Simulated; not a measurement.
Crystal: CuAu.

```
CELL_PARAMETERS angstrom
1.44306 0.83315 4.25617
-1.44306 0.83315 4.25617
0.00000 -1.66630 4.25617
ATOMIC_POSITIONS crystal
Au 0.00000 0.00000 0.00000
Cu 0.50000 0.50000 0.50000
```

The cell comes from a database or a generator and needn't be the stable form of this composition.

Base run:

* Program: an electronic-structure code
* Functional: PBEsol
* Potentials or basis: all-electron LAPW, scalar-relativistic
* Cutoff: 273 eV (chosen from the basis error)
* Basis error allowed: 0.001 eV/atom
* k mesh: 11 × 11 × 11
* Occupations: fermi-dirac, width 0.05 eV
* Spin: no spin polarisation

Its results: pressure -8.1 GPa.

**Question.** The run is repeated on the same cell with these changes: functional from PBEsol to r2SCAN. What comes out?

**Answer.** Pressure -4.7 GPa.

Of two timed runs behind this (inputs of 2 atoms), the shorter took 20 s of wall time and the longer 71 s, on one thread of AMD EPYC 9R45 (Zen 5) or Intel Xeon at 2.7 GHz. The hosts were shared, so the times are rough. The program was a development build.
